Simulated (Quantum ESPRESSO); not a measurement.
**FeSb under changes of volume**

One of the cells (18.308 Å³/atom); the others are scaled copies at fixed shape and fractional positions:

```
CELL_PARAMETERS angstrom
4.06000 0.00000 0.00000
-2.03000 3.51606 0.00000
0.00000 0.00000 5.13000
ATOMIC_POSITIONS crystal
Sb 0.66667 0.33333 0.75000
Sb 0.33333 0.66667 0.25000
Fe 0.00000 0.00000 0.50000
Fe 0.00000 0.00000 0.00000
```

```yaml
Program: Quantum ESPRESSO 7.5
Functional: LDA
Potentials_or_basis: GBRV 1.5 LDA
Cutoff: 762 eV
Density_cutoff: 6095 eV
k_mesh: 6 × 6 × 4
Occupations: fermi-dirac, width 0.05 eV
Spin: collinear spin, ferromagnetic start
Starting_moments: "[0.0, 0.0, 3.0, 3.0] μB"
```

| volume (Å³/atom) | energy over the lowest point (meV/atom) | pressure (GPa) | moment (μB per cell) |
| --- | --- | --- | --- |
| 17.209 | 0.00 | -6.5 | 2.67 |
| 17.576 | 16.57 | -8.5 | 2.86 |
| 17.942 | 37.80 | -10.3 | 2.97 |
| 18.308 | 63.24 | -12.0 | 3.05 |
| 18.674 | 92.42 | -13.5 | 3.13 |
| 19.040 | ? | ? | ? |
| 19.406 | 159.46 | -15.3 | 3.42 |

Q: What does the run at 19.040 Å³/atom give?

A: Energy over the lowest point 124.76 meV/atom; pressure -14.6 GPa; moment 3.24 μB per cell.

Worked out: A Birch-Murnaghan fit of order 3 (a polynomial in V^(-2/3)) to the other rows has no minimum within the range. It gives 124.58 meV/atom at 19.040 Å³/atom, against the run's 124.76, and -dE/dV = -14.7 GPa, against -14.6. A parabola through the other rows of the moment, of slope 0.312 μB per Å³/atom there, gives 3.29 μB, against the run's 3.24.

Energies are extrapolated to zero smearing.

Caveats: only a ferromagnetic start was run, and an antiferromagnetic order may lie lower in energy.

Time and hardware: 7 timed runs behind this (LDA single point; inputs of 4 atoms) took 93 s to 1.8 min of wall time each (median 1.7 min), on 2 MPI ranks of Intel Xeon Platinum 8259CL (Skylake/Cascade Lake). Launch command: `OMP_NUM_THREADS=1 mpirun -n 2 pw.x -nk 2 -in pw.in > pw.out`. The hosts were shared, so the times are rough.
